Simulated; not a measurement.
## RbCl, space group Pm-3m: an SCF with error handling, step by step

Computed with the Python package of the program (0.2.0).

Run as a notebook:

```python
import dft as az
```

```python
rbcl = (
    az.Lattice.cubic(3.935971)
    .space_group(221)
    .atom("Rb", (0.0, 0.0, 0.0))
    .atom("Cl", (0.5, 0.5, 0.5))
)
```

```python
calc = (
    rbcl.calculation()
    .occupations(az.OccupationsMethod.FIXED)
    .kpoints(density=2.8)
    .functional("lda")
)
```

```python
token = az.CancelToken()
```

```python
def watch(event):
    if event["event"] == "scf_iter":
        row = event["data"]
        print(f"iteration {row['iter']:2d}  Harris-Foulkes {row['harris_foulkes_ev']:.5f} eV  residual {row['dr2_ev']:.2e} eV")
        if row["dr2_ev"] < 1e-4:
            token.cancel()
```

```python
try:
    calc.session().plan().execute(on_event=watch, cancel=token)
    print("finished before the stop was seen")
except az.CancelledError:
    print("stopped by the token")
```

    DeckWarning: basis.ecutwfc = 420 eV, auto-derived from the records' recommended cutoffs: set by Rb (normal level)
    iteration  1  Harris-Foulkes -4218.70376 eV  residual 2.76e-02 eV
    iteration  2  Harris-Foulkes -4218.69661 eV  residual 2.70e-03 eV
    iteration  3  Harris-Foulkes -4218.69591 eV  residual 5.00e-04 eV
    iteration  4  Harris-Foulkes -4218.69579 eV  residual 2.94e-06 eV
    stopped by the token

What to keep in mind:
- Absolute energies stand on the zero of these potentials, so only differences at equal settings mean something. A total without «per atom» is that of the cell as typed.
- The structure comes from a database of computed cells and needn't be a stable or known phase.
- Warnings are shown shortened and without file and line.
- Wall time of the script: 1 s on 1 thread of Arm Neoverse V1, with other jobs on the host, peak memory 0.29 GiB.

(Lines on the test bed's own set-up are left out of the output.)
